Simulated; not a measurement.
CdS: stiffness from a series of strains

```
CELL_PARAMETERS angstrom
4.13480 0.00000 0.00000
-2.06740 3.58084 0.00000
0.00000 0.00000 6.74900
ATOMIC_POSITIONS crystal
Cd 0.33333 0.66667 0.00000
Cd 0.66667 0.33333 0.50000
S 0.33333 0.66667 0.38500
S 0.66667 0.33333 0.88500
```

Atom numbers follow the list: Cd1, Cd2, S3, S4.

The cell is COD entry 9008862, as deposited and not checked against the literature; nothing was relaxed. It differs from other determinations.

These are results of DFT, PBEsol, all-electron LAPW, scalar-relativistic, not measurements.

The runs use a Γ-centred 7×7×4 k mesh, Fermi–Dirac smearing of 0.01 eV, basis error target 1 meV/atom, no spin polarisation.

The strain is applied along the Cartesian axes of the cell as listed (the other components stay zero). Fractional coordinates are held (clamped ions).

σ is the change of stress from the unstrained cell, whose pressure is -0.53 GPa (positive in compression); in σ tension is positive, so slopes are stress–strain coefficients at that pressure.

Only quantities that a quadratic follows smoothly over the whole series are listed; rougher ones are left out.

| εxx = εyy | σzz (GPa) | σxx (GPa) |
| --- | --- | --- |
| -0.0300 | -1.62 | -5.93 |
| -0.0200 | -1.03 | -3.71 |
| -0.0100 | -0.49 | -1.74 |
| 0.0000 | 0.00 | 0.00 |
| 0.0200 | 0.85 | 2.90 |
| 0.0300 | 1.23 | 4.09 |

**Question.** Fit the series and read off the stiffness at zero strain.

**Answer.** Least-squares fits y = p0 + p1 x + p2 x² to the rows give σzz (GPa): p1 = 47.3, p2 = -220; σxx (GPa): p1 = 166, p2 = -1000. So C13 + C23 = 47 GPa and C11 + C12 = 166 GPa, for these axes.

**Question.** One run, at εxx = εyy = 0.0100, is withheld. Predict its row.

**Answer.** The fits give 0.45, 1.57; the run gave 0.45, 1.54.

Time and hardware: 7 timed runs behind this (inputs of 4 atoms) needed 36 to 54 s of wall time each (median 44 s), on one thread of various Arm Neoverse and Intel Xeon processors. Launch command: `dft run input.yaml --threads 1 --pin off --max-ram 6144MiB --backend cpu --events-out ev --progress --plain --runs-dir out`. The hosts were shared with other jobs. The program was a development build.
